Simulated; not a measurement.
AsRu:

```
Ru As
1.0
     5.73150    0.00000    0.00000
     0.00000    3.34278    0.00000
     0.00000    0.00000    6.36869
Ru As
4 4
Cartesian
  0.0311 2.5071 1.3022
  5.7004 0.8357 5.0665
  2.8969 2.5071 1.8822
  2.8346 0.8357 4.4865
  4.6069 2.5071 3.6295
  1.1246 0.8357 2.7391
  1.7411 2.5071 5.9235
  3.9904 0.8357 0.4452
```

The cell is a database's computed one.

Base run:

```yaml
Program: an electronic-structure code
Functional: PBEsol
Potentials_or_basis: built-in PAW
Cutoff: 420 eV
Density_cutoff: 1680 eV
k_mesh: 5 × 8 × 4
Occupations: fermi-dirac, width 0.05 eV
Spin: no spin polarisation
Hubbard_terms: Ru d U = 8 eV
```

Its results: band gap on the k mesh none (metal or under the smearing width); pressure -4.0 GPa; largest force 0.777 eV/Å.

Q: The run is repeated on the same cell with these changes: hubbard terms from Ru d U = 8 eV to Ru d U = 3 eV. What comes out?

A: Band gap on the k mesh none (metal or under the smearing width); pressure -5.6 GPa; largest force 0.229 eV/Å.

Caveats: U without spin polarisation on a metal has little footing; the PAW data sets come from PBE, with cores solved anew for the run's functional, which leaves a small shift of forces and pressure; the U is typed as a test and isn't derived for this compound.

Not every run made on this cell is shown here.

Timing: of two timed runs behind this (PBEsol+U band structure; inputs of 8 atoms), the shorter took 23 s of wall time and the longer 25 s, on 4 threads of Arm Neoverse V1. Launch command: `dft run input.yaml --threads 4 --pin off --max-ram 11264MiB --backend cpu --events-out ev --progress --plain --runs-dir out`. The hosts were shared, so the times are rough. The program was a development build.
